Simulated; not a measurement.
## Al3Cu: what symmetry allows forces and stress to be

```yaml
crystal:
  lattice:
    - [2.85492, 0.00000, 0.00000]
    - [0.00000, 2.85492, 0.00000]
    - [0.00000, 0.00000, 7.60762]
  atoms:
    - { symbol: Al, position: [0.00000, 0.00000, 0.50000] }
    - { symbol: Al, position: [0.50000, 0.50000, 0.24494] }
    - { symbol: Al, position: [0.50000, 0.50000, 0.75506] }
    - { symbol: Cu, position: [0.00000, 0.00000, 0.00000] }
```

Method: DFT PBE, scalar-relativistic, plane waves, PAW.

Cutoff 420 eV; k points 16×16×6 on the computed 4-atom cell (Γ-centred); Gaussian smearing, width 0.10 eV; no spin polarisation.

This distorted cell has space group P4/mmm, with 16 operations.

Q: Without a calculation: in which directions can each atom feel a force?

A: A force must be left unchanged by every operation that keeps its atom in place, so it lies in the space that those operations leave fixed. Atoms that the group maps onto each other feel forces of one size.
| atom | site symmetry | operations at the site | equivalent to atom | allowed force (Cartesian) |
| --- | --- | --- | --- | --- |
| Al1 | 4/mmm | 16 | 1 | none |
| Al2 | 4mm | 8 | 2 | along (0.00, 0.00, 1.00) |
| Al3 | 4mm | 8 | 2 | along (0.00, 0.00, 1.00) |
| Cu4 | 4/mmm | 16 | 4 | none |

That leaves 1 independent force component of 12. A relaxation in this cell that keeps the symmetry moves the atoms in these directions alone.

Q: And the stress tensor?

A: It must be invariant under the point group, which leaves 2 independent components: yz, xz, xy vanish; xx = yy.

Q: Do the computed values obey this?

A: Yes. Forces (eV/Å):
```
Al1  0.000  0.000  0.000
Al2  0.000  0.000 -0.818
Al3  0.000  0.000  0.818
Cu4  0.000  0.000  0.000
```

Stress (GPa, compression positive, xx yy zz yz xz xy): -3.38 -3.38 -0.96 0.00 0.00 0.00. The program imposes the same operations on density, forces and stress, so this confirms the analysis and is no independent test of the calculation.

Time and hardware: the PBE single point behind this (4 atoms in its input) took 5 s of wall time on one thread (processor not recorded). The program was a development build.
